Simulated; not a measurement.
## How much do the gradients of Ba2SrV2O8 depend on the method?

Cell: a Materials Project structure (computed, not necessarily an observed phase), atoms as given.

Space group R3m:H (No. 160); a = 5.8480, c = 21.1592 Å, γ = 120.00°.

| site | Wyckoff | site symmetry | x | y | z |
| --- | --- | --- | --- | --- | --- |
| Ba1 | 3a | 3m | 0.0000 | 0.0000 | 0.2039 |
| Ba2 | 3a | 3m | 0.0000 | 0.0000 | 0.0002 |
| Sr | 3a | 3m | 0.0000 | 0.0000 | 0.7950 |
| V4 | 3a | 3m | 0.0000 | 0.0000 | 0.5927 |
| V5 | 3a | 3m | 0.0000 | 0.0000 | 0.4081 |
| O6 | 3a | 3m | 0.0000 | 0.0000 | 0.6753 |
| O7 | 3a | 3m | 0.0000 | 0.0000 | 0.3266 |
| O8 | 9b | .m | 0.1622 | 0.3243 | 0.5641 |
| O11 | 9b | .m | 0.8371 | 0.6742 | 0.4353 |

One atom of each set is listed; the run and its k-mesh use a cell of 13 atoms with edges of 7.82, 7.82, 7.82 Å.

First run. Level of theory: DFT, PBE, plane waves and PAW, scalar-relativistic, 420 eV cutoff, Γ-centred 5×5×5 k-points, Fermi–Dirac smearing 0.02 eV.

| site | V_zz (10²¹ V/m²) | η |
| --- | --- | --- |
| Ba1 | -11.76 | 0.00 |
| Ba2 | -19.37 | 0.00 |
| Sr | -6.47 | 0.00 |
| V4 | -1.12 | 0.00 |
| V5 | -0.68 | 0.00 |
| O6 | 1.38 | 0.00 |
| O7 | 0.81 | 0.00 |
| O8 | -2.00 | 0.65 |
| O11 | -2.20 | 0.05 |

Second run. The same atoms and settings, except that spin–orbit coupling is included (fully relativistic PAW files).

Problem. What does the second run give?

Solution. 

| site | V_zz | η | change of V_zz |
| --- | --- | --- | --- |
| Ba1 | -11.81 | 0.00 | -0.05 |
| Ba2 | -19.42 | 0.00 | -0.05 |
| Sr | -6.47 | 0.00 | 0.00 |
| V4 | -1.12 | 0.00 | 0.00 |
| V5 | -0.68 | 0.00 | 0.00 |
| O6 | 1.38 | 0.00 | 0.00 |
| O7 | 0.82 | 0.00 | +0.01 |
| O8 | -2.00 | 0.65 | 0.00 |
| O11 | -2.20 | 0.05 | 0.00 |

The largest change of V_zz is on Ba2, from -19.37 to -19.42.

The largest force is 0.8 eV/Å, so the atoms aren't at the calculated equilibrium and relaxing them would move these values.

Cost: of two timed runs behind this (inputs of 13 atoms), the shorter needed 35 s of wall time and the longer 5.3 min, on one thread of Arm Neoverse V2. Launch command: `dft run input.yaml --threads 1 --pin off --max-ram 2560MiB --backend cpu --events-out ev --progress --plain --runs-dir out`. The hosts were shared with other jobs. The program was a development build.
